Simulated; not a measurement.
**Property card for TiPd**

Method: DFT PBE, scalar-relativistic, plane waves, PAW.

Plane waves to 420 eV, a k mesh through Γ of 10×16×10 on the computed 4-atom cell and Gaussian smearing (0.10 eV); no spin polarisation.

The structure is relaxed at this level of theory with its symmetry kept. Whether it is the stable form of this composition wasn't checked.

```
CELL_PARAMETERS angstrom
4.59514 0.00000 0.00000
0.00000 2.79645 0.00000
0.00000 0.00000 4.90057
ATOMIC_POSITIONS crystal
Ti 0.25000 0.00000 0.70281
Ti 0.75000 0.00000 0.29719
Pd 0.25000 0.50000 0.18821
Pd 0.75000 0.50000 0.81179
```

| Item | Value |
| --- | --- |
| Space group | Pmma (No. 51) |
| Volume per atom | 15.74 Å³ |
| Formation energy from the elements' standard states (uncorrected) | -0.542 eV/atom |
| Kohn–Sham band gap | none (metal) |
| Density of states at the Fermi level | 4.37 states/eV per cell |
| Löwdin character within 0.5 eV of the Fermi level | Ti 3d 78 %, Pd 4d 12 %, unprojected 8 % |
| Bader charges (e) | Ti (2 in the cell) 1.22, Pd (2 in the cell) -1.22 |

Timing: 3 timed runs behind this took 4.8 s to 1.7 min of wall time each, on 1 to 4 threads (processor not recorded). Of these: PBE single point, 1.7 min on one thread. The program was a development build.
